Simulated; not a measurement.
# ZrO2 (Fm-3m), two-dimensional strain map

Method: DFT PBE, scalar-relativistic, plane waves, PAW. Cutoff 420 eV, Γ-centred 8×8×8 k-points, Gaussian smearing of 0.05 eV. No spin polarisation. Energies are free energies at this smearing, counted from the undisturbed cell; pressure is positive in compression.

The starting cell (relaxed at this level; this fluorite-type form isn't the usual structure):

```
Zr O
1.0
     0.00000    2.55790    2.55790
     2.55790    0.00000    2.55790
     2.55790    2.55790    0.00000
Zr O
1 2
Direct
  0.00000 0.00000 0.00000
  0.25000 0.25000 0.25000
  0.75000 0.75000 0.75000
```

The cell is strained by p along both x and y and by q along z, fractional coordinates fixed. Points are written (p, q).

Energy above the undisturbed cell in meV/atom (a dash: not computed):

```
 p \ q  -0.030  -0.015  0.000  0.015  0.030
-0.030    73.7    52.8   41.4      ?      ?
-0.015    34.1    17.5   10.0   11.0   19.9
 0.000    17.1     4.2    0.0    4.0   15.7
 0.015    20.4    10.6    9.3   16.0   29.8
 0.030    41.9       ?      ?   44.7   60.6
```

Q: Fill in the withheld energies.

A: (-0.030, 0.015): 38.9; (-0.030, 0.030): 44.6; (0.030, -0.015): 34.9; (0.030, 0.000): 36.0.

Time and hardware: 25 of the runs behind this (PBE single point; inputs of 3 atoms) took 0.53 to 1.3 s of wall time each (median 0.86 s), on 2 threads of Arm Neoverse V2. Launch command: `dft run input.yaml --threads 2 --pin off --max-ram 5120MiB --backend cpu --events-out ev --progress --plain --runs-dir out`. The hosts were shared with other jobs. The program was a development build.
